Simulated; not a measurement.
Debugging a calculation of ZrS

Someone meant to compute ZrS with PBE, plane waves and PAW and wrote this input.

```yaml
crystal:
  lattice:
    - [0.0, 2.625, 2.625]
    - [2.625, 0.0, 2.625]
    - [2.625, 2.625, 0.0]
  atoms:
    - { symbol: Zr, position: [0.0, 0.0, 0.0] }
    - { symbol: S, position: [0.5, 0.5, 0.5] }
basis:
  ecutwfc: 420
kpoints:
  mp_grid: { grid: [14, 14, 14] }
hamiltonian:
  xc: pbe
scf:
  occupations: { method: fixed }
output:
  forces: true
  stress: true
  eigenvalues: true
```

Command:

```bash
dft run input.yaml --threads 1 --pin off --max-ram 2560MiB --backend cpu --events-out ev --progress --plain --runs-dir out
```

Output, shortened (HF is the Harris–Foulkes energy, dr2 the density residual in eV):

```text
Pseudopotential: Zr, paw, valence charge 12, recommended cutoff 420 eV (normal)
Pseudopotential: S, paw, valence charge 6, recommended cutoff 420 eV (normal)
Crystal: 2 atoms, lattice volume = 36.176 Å³
Basis set: ecut = 420 eV, 725 PW (Γ), exchange–correlation on 50×50×50 points (8 copies of the dense FFT grid, shifted against one another)
Bands: 13, of which v1, the nominal top of the filled ones, is band 9 counted from 1 (8 counted from 0)
Symmetry: 48 space group operations
Space group: Fm-3m (ITA 225), of the structure as read, at distance tolerance 3.3e-5 Å
k-points: 104 of 2744
Initial density: superposition of atomic densities, corrected by the library's trained network
SCF iter   1: HF=-5088.365142 eV  Δρ=5.01e-3  dr2=6.18e-3
SCF iter   2: HF=-5088.362340 eV  Δρ=2.43e-3  dr2=1.34e-3
SCF iter   3: HF=-5088.362542 eV  Δρ=1.16e-3  dr2=5.88e-4
SCF iter   4: HF=-5088.362430 eV  Δρ=1.36e-4  dr2=3.56e-6
SCF iter   5: HF=-5088.362466 eV  Δρ=2.31e-5  dr2=8.72e-8
SCF iter   6: F=-5088.362466 eV  HF=-5088.362466 eV  Δρ=6.43e-6  dr2=1.10e-8
WARN: a fill by count may have filled part of one level: at k-index 0 the highest filled band, 13.250363 eV, and the lowest empty band, 13.250363 eV, stand 5.329e-15 eV apart, within the solve's uncertainty, 3.162e-4 eV. If they are one level, whatever splits it, however little, can move the result …
SCF 1 converged in 6 iterations: F = -5088.362466 eV  dr2 = 1.10e-8
SCF converged after 6 iterations
Free energy (F): -5088.362466 eV
E sigma→0 (E₀):  -5088.362466 eV
Fermi energy:    16.042514 eV
--- Forces (eV/Å), atoms counted from 1 ---
  atom   1  Zr    -0.00000000    -0.00000000     0.00000000
  atom   2  S      0.00000000    -0.00000000    -0.00000000
--- Stress (GPa, compression-positive) ---
        0.431220       0.000000      -0.000000
        0.000000       0.431220      -0.000000
        0.000000       0.000000       0.431220
  P = ⅓ Tr σ = 0.4312 GPa (4.312 kbar)
```

Task: The run finished without an error. What is wrong all the same?

Result: The fault is fixed occupations on a metal. Bands cross the Fermi level, so no fixed count of filled bands holds at every k-point. The cure is a smearing.

Fix:

```diff
 scf:
-  occupations: { method: fixed }
+  occupations: { method: gaussian, width: 0.1 }
```

The mended run converges, with no gap, a pressure of -1.62 GPa. The faulty run's energy lay 158 meV per atom higher. The faulty run also carried warnings: band overlap at count; metallic iterate.

The mended run took 2.4 s on 1 thread of Intel(R) Xeon(R) 6975P-C (Granite Rapids), with other jobs on the host, peak memory 0.39 GiB.